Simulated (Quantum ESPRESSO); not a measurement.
# Nb (Im-3m) in Quantum ESPRESSO: further runs, part 3 of 3

Quantum ESPRESSO 7.5. The steps go on from the part before.

### 5 Band structure, PBEsol

pw.in reads:

```
&CONTROL
  calculation = 'scf'
  prefix = 'pwscf'
  outdir = './tmp'
  pseudo_dir = './pseudo'
  tprnfor = .true.
  tstress = .true.
  disk_io = 'low'
/
&SYSTEM
  ibrav = 0
  nat = 1
  ntyp = 1
  ecutwfc = 82
  nbnd = 12
  occupations = 'smearing'
  smearing = 'fd'
  degauss = 0.00367493
/
&ELECTRONS
  conv_thr = 2d-10
  electron_maxstep = 120
  mixing_beta = 0.5
/
ATOMIC_SPECIES
Nb    92.9064 Nb.upf
CELL_PARAMETERS angstrom
  -1.6639500000    1.6639500000    1.6639500000
   1.6639500000   -1.6639500000    1.6639500000
   1.6639500000    1.6639500000   -1.6639500000
ATOMIC_POSITIONS angstrom
Nb     0.0000000000    0.0000000000    0.0000000000
K_POINTS automatic
11 11 11 0 0 0
```

pp_density.in reads:

```
&INPUTPP
  prefix = 'pwscf'
  outdir = './tmp'
  filplot = 'density.dat'
  plot_num = 0
/
&PLOT
  nfile = 1
  filepp(1) = 'density.dat'
  iflag = 3
  output_format = 6
  fileout = 'density.cube'
/
```

pp_potential.in reads:

```
&INPUTPP
  prefix = 'pwscf'
  outdir = './tmp'
  filplot = 'potential.dat'
  plot_num = 11
/
&PLOT
  nfile = 1
  filepp(1) = 'potential.dat'
  iflag = 3
  output_format = 6
  fileout = 'potential.cube'
/
```

pp_elf.in reads:

```
&INPUTPP
  prefix = 'pwscf'
  outdir = './tmp'
  filplot = 'elf.dat'
  plot_num = 8
/
&PLOT
  nfile = 1
  filepp(1) = 'elf.dat'
  iflag = 3
  output_format = 6
  fileout = 'elf.cube'
/
```

bands.in reads:

```
&CONTROL
  calculation = 'bands'
  prefix = 'pwscf'
  outdir = './tmp'
  pseudo_dir = './pseudo'
  disk_io = 'low'
  verbosity = 'high'
/
&SYSTEM
  ibrav = 0
  nat = 1
  ntyp = 1
  ecutwfc = 82
  nbnd = 12
  occupations = 'smearing'
  smearing = 'fd'
  degauss = 0.00367493
/
&ELECTRONS
  conv_thr = 1d-08
  electron_maxstep = 120
  mixing_beta = 0.5
  diago_full_acc = .true.
/
ATOMIC_SPECIES
Nb    92.9064 Nb.upf
CELL_PARAMETERS angstrom
  -1.6639500000    1.6639500000    1.6639500000
   1.6639500000   -1.6639500000    1.6639500000
   1.6639500000    1.6639500000   -1.6639500000
ATOMIC_POSITIONS angstrom
Nb     0.0000000000    0.0000000000    0.0000000000
K_POINTS crystal
60
 0.0000000000  0.0000000000  0.0000000000 1
 0.0416666667 -0.0416666667  0.0416666667 1
 0.0833333333 -0.0833333333  0.0833333333 1
 0.1250000000 -0.1250000000  0.1250000000 1
 0.1666666667 -0.1666666667  0.1666666667 1
 0.2083333333 -0.2083333333  0.2083333333 1
 0.2500000000 -0.2500000000  0.2500000000 1
 0.2916666667 -0.2916666667  0.2916666667 1
 0.3333333333 -0.3333333333  0.3333333333 1
 0.3750000000 -0.3750000000  0.3750000000 1
 0.4166666667 -0.4166666667  0.4166666667 1
 0.4583333333 -0.4583333333  0.4583333333 1
 0.5000000000 -0.5000000000  0.5000000000 1
 0.4375000000 -0.4375000000  0.5000000000 1
 0.3750000000 -0.3750000000  0.5000000000 1
 0.3125000000 -0.3125000000  0.5000000000 1
 0.2500000000 -0.2500000000  0.5000000000 1
 0.1875000000 -0.1875000000  0.5000000000 1
 0.1250000000 -0.1250000000  0.5000000000 1
 0.0625000000 -0.0625000000  0.5000000000 1
 0.0000000000  0.0000000000  0.5000000000 1
 0.0000000000  0.0000000000  0.4444444444 1
 0.0000000000  0.0000000000  0.3888888889 1
 0.0000000000  0.0000000000  0.3333333333 1
 0.0000000000  0.0000000000  0.2777777778 1
 0.0000000000  0.0000000000  0.2222222222 1
 0.0000000000  0.0000000000  0.1666666667 1
 0.0000000000  0.0000000000  0.1111111111 1
 0.0000000000  0.0000000000  0.0555555556 1
 0.0000000000  0.0000000000  0.0000000000 1
 0.0227272727  0.0227272727  0.0227272727 1
 0.0454545455  0.0454545455  0.0454545455 1
 0.0681818182  0.0681818182  0.0681818182 1
 0.0909090909  0.0909090909  0.0909090909 1
 0.1136363636  0.1136363636  0.1136363636 1
 0.1363636364  0.1363636364  0.1363636364 1
 0.1590909091  0.1590909091  0.1590909091 1
 0.1818181818  0.1818181818  0.1818181818 1
 0.2045454545  0.2045454545  0.2045454545 1
 0.2272727273  0.2272727273  0.2272727273 1
 0.2500000000  0.2500000000  0.2500000000 1
 0.2708333333  0.1875000000  0.2708333333 1
 0.2916666667  0.1250000000  0.2916666667 1
 0.3125000000  0.0625000000  0.3125000000 1
 0.3333333333  0.0000000000  0.3333333333 1
 0.3541666667 -0.0625000000  0.3541666667 1
 0.3750000000 -0.1250000000  0.3750000000 1
 0.3958333333 -0.1875000000  0.3958333333 1
 0.4166666667 -0.2500000000  0.4166666667 1
 0.4375000000 -0.3125000000  0.4375000000 1
 0.4583333333 -0.3750000000  0.4583333333 1
 0.4791666667 -0.4375000000  0.4791666667 1
 0.5000000000 -0.5000000000  0.5000000000 1
 0.2500000000  0.2500000000  0.2500000000 1
 0.2083333333  0.2083333333  0.2916666667 1
 0.1666666667  0.1666666667  0.3333333333 1
 0.1250000000  0.1250000000  0.3750000000 1
 0.0833333333  0.0833333333  0.4166666667 1
 0.0416666667  0.0416666667  0.4583333333 1
 0.0000000000  0.0000000000  0.5000000000 1
```

Potentials or basis: PseudoDojo 0.4.1 SR PBEsol standard.

Launch:

```console
> OMP_NUM_THREADS=1 pw.x -in pw.in > pw.out
> OMP_NUM_THREADS=1 pp.x -in pp_density.in > pp_density.out
> OMP_NUM_THREADS=1 pp.x -in pp_potential.in > pp_potential.out
> OMP_NUM_THREADS=1 pp.x -in pp_elf.in > pp_elf.out
> OMP_NUM_THREADS=1 pw.x -in bands.in > bands.out
```

pw.out:

```text
This program is part of the open-source Quantum ESPRESSO suite
     for quantum simulation of materials; please cite
[... 9 lines left out ...]
     --------------------
     sticks:   dense  smooth     PW     G-vecs:    dense   smooth      PW
     Sum         731     731    229                12527    12527    2171

     Using Slab Decomposition

     bravais-lattice index     =            0
     lattice parameter (alat)  =       5.4463  a.u.
     unit-cell volume          =     124.3591 (a.u.)^3
     number of atoms/cell      =            1
     number of atomic types    =            1
     number of electrons       =        13.00
     number of Kohn-Sham states=           12
     kinetic-energy cutoff     =      82.0000  Ry
     charge density cutoff     =     328.0000  Ry
     scf convergence threshold =      2.0E-10
     mixing beta               =       0.5000
     number of iterations used =            8  plain     mixing
     Exchange-correlation= PBESOL
                           (   1   4  10   8   0   0   0)

     celldm(1)=   5.446278  celldm(2)=   0.000000  celldm(3)=   0.000000
     celldm(4)=   0.000000  celldm(5)=   0.000000  celldm(6)=   0.000000

     crystal axes: (cart. coord. in units of alat)
               a(1) = (  -0.577350   0.577350   0.577350 )
               a(2) = (   0.577350  -0.577350   0.577350 )
               a(3) = (   0.577350   0.577350  -0.577350 )

     reciprocal axes: (cart. coord. in units 2 pi/alat)
               b(1) = ( -0.000000  0.866025  0.866025 )
               b(2) = (  0.866025 -0.000000  0.866025 )
               b(3) = (  0.866025  0.866025  0.000000 )

     PseudoPot. # 1 for Nb read from file:
     Nb.upf
     Pseudo is Norm-conserving + core correction, Zval = 13.0
     Generated using ONCVPSP code by D. R. Hamann
     Using radial grid of 1660 points,  6 beta functions with:
                l(1) =   0
                l(2) =   0
                l(3) =   1
                l(4) =   1
                l(5) =   2
                l(6) =   2

     atomic species   valence    mass     pseudopotential
     Nb               13.00    92.90640     Nb( 1.00)

     48 Sym. Ops., with inversion, found

   Cartesian axes

     site n.     atom                  positions (alat units)
         1        Nb     tau(   1) = (   0.0000000   0.0000000   0.0000000  )

     number of k points=    56  Fermi-Dirac smearing, width (Ry)=  0.0037
                       cart. coord. in units 2pi/alat
        k(    1) = (   0.0000000   0.0000000   0.0000000), wk =   0.0015026
        k(    2) = (   0.0787296   0.0787296   0.0000000), wk =   0.0180316
        k(    3) = (   0.1574592   0.1574592   0.0000000), wk =   0.0180316
        k(    4) = (   0.2361887   0.2361887   0.0000000), wk =   0.0180316
        k(    5) = (   0.3149183   0.3149183   0.0000000), wk =   0.0180316
        k(    6) = (   0.3936479   0.3936479   0.0000000), wk =   0.0180316
[... 48 lines left out ...]
        k(   55) = (  -0.7872958  -0.0787296  -0.0787296), wk =   0.0120210
        k(   56) = (  -0.0000000  -0.0000000   0.7872958), wk =   0.0090158

     Dense  grid:    12527 G-vectors     FFT dimensions: (  32,  32,  32)

     Initial potential from superposition of free atoms

     starting charge      12.9979, renormalised to      13.0000
     Starting wfcs are   10 randomized atomic wfcs +    2 random wfcs

     Self-consistent Calculation

     iteration #  1     ecut=    82.00 Ry     beta= 0.50
     Davidson diagonalization with overlap
     ethr =  1.00E-02,  avg # of iterations =  3.6

     Threshold (ethr) on eigenvalues was too large:
     Diagonalizing with lowered threshold

     Davidson diagonalization with overlap
     ethr =  7.36E-04,  avg # of iterations =  1.2

     total energy              =    -124.48906401 Ry
     estimated scf accuracy    <       0.09764557 Ry

     iteration #  2     ecut=    82.00 Ry     beta= 0.50
     Davidson diagonalization with overlap
     ethr =  7.51E-04,  avg # of iterations =  2.0

     total energy              =    -124.50140124 Ry
     estimated scf accuracy    <       0.00368667 Ry

     iteration #  3     ecut=    82.00 Ry     beta= 0.50
     Davidson diagonalization with overlap
     ethr =  2.84E-05,  avg # of iterations =  2.4

     total energy              =    -124.50164024 Ry
     estimated scf accuracy    <       0.00044887 Ry
[... 19 lines left out ...]
     total energy              =    -124.50165997 Ry
     estimated scf accuracy    <          7.9E-09 Ry

     iteration #  7     ecut=    82.00 Ry     beta= 0.50
     Davidson diagonalization with overlap
     ethr =  6.06E-11,  avg # of iterations =  2.0

     total energy              =    -124.50165998 Ry
     estimated scf accuracy    <          2.7E-10 Ry

     iteration #  8     ecut=    82.00 Ry     beta= 0.50
     Davidson diagonalization with overlap
     ethr =  2.10E-12,  avg # of iterations =  1.6

     End of self-consistent calculation

          k = 0.0000 0.0000 0.0000 (  1553 PWs)   bands (ev):

   -36.9191 -12.2975 -12.2975 -12.2975  11.4773  17.7430  17.7430  17.7430
    20.5738  20.5738  31.5983  31.5983

          k = 0.0787 0.0787 0.0000 (  1533 PWs)   bands (ev):

   -36.9015 -12.4059 -12.3306 -12.2983  11.8053  17.5446  17.6881  18.0605
    20.2956  20.5776  31.8502  32.1670

          k = 0.1575 0.1575 0.0000 (  1549 PWs)   bands (ev):

   -36.8539 -12.6898 -12.4186 -12.3006  12.6650  17.0597  17.4347  18.9806
    19.9926  20.6247  32.1401  33.3977

          k = 0.2362 0.2362 0.0000 (  1553 PWs)   bands (ev):

   -36.7909 -13.0476 -12.5315 -12.3037  13.5806  16.5043  17.3099  20.1482
    20.3951  20.7734  31.3625  32.7296
[... 248 lines left out ...]
   -36.5647 -13.2285 -13.0844 -13.0330  14.2259  14.4017  20.5358  20.7469
    22.7209  25.2881  28.1812  28.8401

          k =-0.7873-0.0787-0.0787 (  1566 PWs)   bands (ev):

   -36.5521 -13.1856 -13.1856 -13.0442  14.1072  14.1072  20.6504  22.3225
    22.3225  26.9354  26.9354  27.3393

          k =-0.0000-0.0000 0.7873 (  1573 PWs)   bands (ev):

   -36.5399 -13.1733 -13.1534 -13.1534  13.8557  13.9064  22.2601  22.2601
    22.6997  25.8071  27.0251  27.0251

     the Fermi energy is    17.3384 ev

!    total energy              =    -124.50165998 Ry
     estimated scf accuracy    <          3.3E-12 Ry
     smearing contrib. (-TS)   =      -0.00107237 Ry
     internal energy E=F+TS    =    -124.50058761 Ry

     The total energy is F=E-TS. E is the sum of the following terms:
     one-electron contribution =     -15.89369031 Ry
     hartree contribution      =      15.13963244 Ry
     xc contribution           =     -25.94908999 Ry
     ewald contribution        =     -97.79743974 Ry

     convergence has been achieved in   8 iterations

     Forces acting on atoms (cartesian axes, Ry/au):

     atom    1 type  1   force =     0.00000000    0.00000000    0.00000000

     Total force =     0.000000     Total SCF correction =     0.000000

     Computing stress (Cartesian axis) and pressure

          total   stress  (Ry/bohr**3)                   (kbar)     P=      -76.06
  -0.00051703   0.00000000   0.00000000          -76.06        0.00        0.00
   0.00000000  -0.00051703   0.00000000            0.00      -76.06        0.00
   0.00000000   0.00000000  -0.00051703            0.00        0.00      -76.06

=------------------------------------------------------------------------------=
   JOB DONE.
=------------------------------------------------------------------------------=
```

Wall time 15 s (1 thread of Arm Neoverse V1, shared host); peak memory 0.09 GiB.

What came out:

```
Free energy            : -1693.9314 eV
Pressure               : -7.6 GPa
Band gap on the k mesh : none (metal or under the smearing width)
```

Levels at the corners of the path, in eV from the Fermi level:
```tsv
point	band 2	band 3	band 4	band 5	band 6	band 7	band 8	band 9	band 10	band 11
Γ	-29.64	-29.64	-29.64	-5.86	0.40	0.40	0.40	3.24	3.24	14.26
H	-30.51	-30.51	-30.51	-3.57	-3.57	5.52	5.52	5.52	8.91	8.91
N	-30.91	-30.04	-29.65	-3.61	-1.56	2.22	3.26	3.92	6.26	11.63
Γ	-29.64	-29.64	-29.64	-5.86	0.40	0.40	0.40	3.24	3.24	14.26
P	-30.28	-30.28	-30.28	-1.04	-1.04	-1.04	4.05	4.05	9.19	11.74
H	-30.51	-30.51	-30.51	-3.57	-3.57	5.52	5.52	5.52	8.91	8.91
P	-30.28	-30.28	-30.28	-1.04	-1.04	-1.04	4.05	4.05	9.19	11.74
N	-30.91	-30.04	-29.65	-3.61	-1.56	2.22	3.26	3.92	6.26	11.63
```

### 6 Single point, rev-vdW-DF2, 17.32 Å³/atom

pw.in reads:

```
&CONTROL
  calculation = 'scf'
  prefix = 'pwscf'
  outdir = './tmp'
  pseudo_dir = './pseudo'
  tprnfor = .true.
  tstress = .true.
  disk_io = 'nowf'
/
&SYSTEM
  ibrav = 0
  nat = 1
  ntyp = 1
  ecutwfc = 82
  nbnd = 12
  input_dft = 'vdw-df2-b86r'
  occupations = 'smearing'
  smearing = 'fd'
  degauss = 0.00367493
/
&ELECTRONS
  conv_thr = 2d-10
  electron_maxstep = 120
  mixing_beta = 0.5
/
ATOMIC_SPECIES
Nb    92.9064 Nb.upf
CELL_PARAMETERS angstrom
  -1.6299823056    1.6299823056    1.6299823056
   1.6299823056   -1.6299823056    1.6299823056
   1.6299823056    1.6299823056   -1.6299823056
ATOMIC_POSITIONS crystal
Nb     0.0000000000    0.0000000000    0.0000000000
K_POINTS automatic
11 11 11 0 0 0
```

Potentials or basis: PseudoDojo 0.4.1 SR PBE standard.

Launch:

```console
> OMP_NUM_THREADS=1 pw.x -in pw.in > pw.out
```

It took 62 s on 1 thread of AMD EPYC 9B45 (Zen 5), shared host; peak memory 0.08 GiB.

Results (log left out):

| Property | Result |
| --- | --- |
| Free energy | -1695.6664 eV |
| Pressure | 5.8 GPa |
| Band gap on the k mesh | none (metal or under the smearing width) |

Caveat: the potentials were made for another functional, which shifts forces and pressure.

### 7 Single point, rev-vdW-DF2, 17.69 Å³/atom

Changes to pw.in since step 6:

```diff
@@ -28,5 +28,5 @@
 CELL_PARAMETERS angstrom
-  -1.6299823056    1.6299823056    1.6299823056
-   1.6299823056   -1.6299823056    1.6299823056
-   1.6299823056    1.6299823056   -1.6299823056
+  -1.6414614324    1.6414614324    1.6414614324
+   1.6414614324   -1.6414614324    1.6414614324
+   1.6414614324    1.6414614324   -1.6414614324
 ATOMIC_POSITIONS crystal
```

Launch:

```console
> OMP_NUM_THREADS=1 pw.x -in pw.in > pw.out
```

Wall time 61 s (1 thread of AMD EPYC 9B45 (Zen 5), shared host); peak memory 0.08 GiB.

It converged, with:

```
Free energy            : -1695.6753 eV
Pressure               : 1.9 GPa
Band gap on the k mesh : none (metal or under the smearing width)
```

Caveat: the potentials were made for another functional, which shifts forces and pressure.

### 8 Single point, rev-vdW-DF2, 18.06 Å³/atom

Changes to pw.in since step 7:

```diff
@@ -28,5 +28,5 @@
 CELL_PARAMETERS angstrom
-  -1.6414614324    1.6414614324    1.6414614324
-   1.6414614324   -1.6414614324    1.6414614324
-   1.6414614324    1.6414614324   -1.6414614324
+  -1.6527822138    1.6527822138    1.6527822138
+   1.6527822138   -1.6527822138    1.6527822138
+   1.6527822138    1.6527822138   -1.6527822138
 ATOMIC_POSITIONS crystal
```

Launch:

```console
> OMP_NUM_THREADS=1 pw.x -in pw.in > pw.out
```

Wall time 61 s (1 thread of AMD EPYC 9B45 (Zen 5), shared host); peak memory 0.08 GiB.

The run converged. Its results:

| Item | Value |
| --- | --- |
| Free energy | -1695.6757 eV |
| Pressure | -1.7 GPa |
| Band gap on the k mesh | none (metal or under the smearing width) |

Caveat: the potentials were made for another functional, which shifts forces and pressure.

### 9 Single point, rev-vdW-DF2, 18.43 Å³/atom

Changes to pw.in since step 8:

```diff
@@ -28,5 +28,5 @@
 CELL_PARAMETERS angstrom
-  -1.6527822138    1.6527822138    1.6527822138
-   1.6527822138   -1.6527822138    1.6527822138
-   1.6527822138    1.6527822138   -1.6527822138
+  -1.6639500000    1.6639500000    1.6639500000
+   1.6639500000   -1.6639500000    1.6639500000
+   1.6639500000    1.6639500000   -1.6639500000
 ATOMIC_POSITIONS crystal
```

Potentials or basis: PseudoDojo 0.4.1 SR PBE standard.

Launch:

```console
> OMP_NUM_THREADS=1 pw.x -in pw.in > pw.out
```

Wall time 62 s (1 thread of AMD EPYC 9B45 (Zen 5), shared host); peak memory 0.08 GiB.

Results (log left out):

| Quantity | Value |
| --- | --- |
| Free energy | -1695.6681 eV |
| Pressure | -5.0 GPa |
| Band gap on the k mesh | none (metal or under the smearing width) |

Caveat: the potentials were made for another functional, which shifts forces and pressure.

### 10 Single point, rev-vdW-DF2, 18.80 Å³/atom

Changes to pw.in since step 9:

```diff
@@ -28,5 +28,5 @@
 CELL_PARAMETERS angstrom
-  -1.6639500000    1.6639500000    1.6639500000
-   1.6639500000   -1.6639500000    1.6639500000
-   1.6639500000    1.6639500000   -1.6639500000
+  -1.6749698576    1.6749698576    1.6749698576
+   1.6749698576   -1.6749698576    1.6749698576
+   1.6749698576    1.6749698576   -1.6749698576
 ATOMIC_POSITIONS crystal
```

Launch:

```console
> OMP_NUM_THREADS=1 pw.x -in pw.in > pw.out
```

Run time: 62 s. Hardware: 1 thread of AMD EPYC 9B45 (Zen 5), shared host; peak memory 0.08 GiB.

It converged, with:

* Free energy: -1695.6533 eV
* Pressure: -8.0 GPa
* Band gap on the k mesh: none (metal or under the smearing width)

Caveat: the potentials were made for another functional, which shifts forces and pressure.

### 11 Single point, rev-vdW-DF2, 19.17 Å³/atom

Changes to pw.in since step 10:

```diff
@@ -28,5 +28,5 @@
 CELL_PARAMETERS angstrom
-  -1.6749698576    1.6749698576    1.6749698576
-   1.6749698576   -1.6749698576    1.6749698576
-   1.6749698576    1.6749698576   -1.6749698576
+  -1.6858465900    1.6858465900    1.6858465900
+   1.6858465900   -1.6858465900    1.6858465900
+   1.6858465900    1.6858465900   -1.6858465900
 ATOMIC_POSITIONS crystal
```

Launch:

```console
> OMP_NUM_THREADS=1 pw.x -in pw.in > pw.out
```

Wall time 62 s (1 thread of AMD EPYC 9B45 (Zen 5), shared host); peak memory 0.08 GiB.

The run converged. Its results:

| Property | Result |
| --- | --- |
| Free energy | -1695.6318 eV |
| Pressure | -10.7 GPa |
| Band gap on the k mesh | none (metal or under the smearing width) |

Caveat: the potentials were made for another functional, which shifts forces and pressure.

### 12 Single point, rev-vdW-DF2, 19.53 Å³/atom

Changes to pw.in since step 11:

```diff
@@ -28,5 +28,5 @@
 CELL_PARAMETERS angstrom
-  -1.6858465900    1.6858465900    1.6858465900
-   1.6858465900   -1.6858465900    1.6858465900
-   1.6858465900    1.6858465900   -1.6858465900
+  -1.6965847559    1.6965847559    1.6965847559
+   1.6965847559   -1.6965847559    1.6965847559
+   1.6965847559    1.6965847559   -1.6965847559
 ATOMIC_POSITIONS crystal
```

Potentials or basis: PseudoDojo 0.4.1 SR PBE standard.

Launch:

```console
> OMP_NUM_THREADS=1 pw.x -in pw.in > pw.out
```

Wall time 61 s (1 thread of AMD EPYC 9B45 (Zen 5), shared host); peak memory 0.08 GiB.

It converged, with:

| Item | Value |
| --- | --- |
| Free energy | -1695.6044 eV |
| Pressure | -13.2 GPa |
| Band gap on the k mesh | none (metal or under the smearing width) |

Caveat: the potentials were made for another functional, which shifts forces and pressure.

### 13 Equation of state, rev-vdW-DF2

Potentials or basis: PseudoDojo 0.4.1 SR PBE standard.

This step only gathers the single runs of the series.

What came out:

```yaml
Equilibrium_volume: 17.89 Å³/atom
Bulk_modulus: 173 GPa
Pressure_derivative_of_the_bulk_modulus: 3.2
```

Energy against volume, from the lowest point:
| volume (Å³/atom) | energy (meV/atom) |
| --- | --- |
| 17.322 | 9.25 |
| 17.691 | 0.33 |
| 18.060 | 0.00 |
| 18.428 | 7.57 |
| 18.797 | 22.38 |
| 19.165 | 43.82 |
| 19.534 | 71.32 |

Caveat: the potentials were made for another functional, which shifts forces and pressure.

### 14 Overview

```tsv
task	level	potentials or basis	spin	cutoff (eV)	SCF threshold	form of the LDA correlation	gap on the mesh (eV)	pressure (GPa)
band structure	PBE	PseudoDojo 0.4 FR PBE standard	SOC, no magnetisation	1116	2e-10 Ry	-	none	-1.6
band structure	LDA	PseudoDojo 0.4.1 SR LDA standard	off	1116	2e-10 Ry	PW92	none	-11.4
band structure	r2SCAN	SG15 PBE 1.2	off	952	1e-08 Ry	-	none	-
band structure	PBEsol	PseudoDojo 0.4.1 SR PBEsol standard	off	1116	2e-10 Ry	-	none	-7.6
equation of state	rev-vdW-DF2	PseudoDojo 0.4.1 SR PBE standard	off	1116	2e-10 Ry	-	-	-
```

Alike in all rows: cell as given; k mesh 11 × 11 × 11; smearing fermi-dirac 0.05 eV.

Caveats: the potentials were made for another functional, which shifts forces and pressure (some runs); with symmetry on, this program's meta-GGA energies come out too high by up to tenths of an eV an atom and by a volume-dependent amount, so energies, forces, stress and fitted or relaxed cells aren't listed (some runs).

Total energies depend on the potentials used, so only differences within one code and one set of settings carry meaning.

### 15 Against experiment

Step 13. Against the measured bulk modulus of Nb, 169 GPa (quoted in “Pressure effects on the electronic structure and superconductivity of (TaNb)0.67(HfZrTi)0.33 high entropy alloy”, 2019, arxiv:1910.08312), the calculated 173 GPa is off by +2.5 %. The fit is for a static lattice scaled at fixed shape and fixed fractional positions.
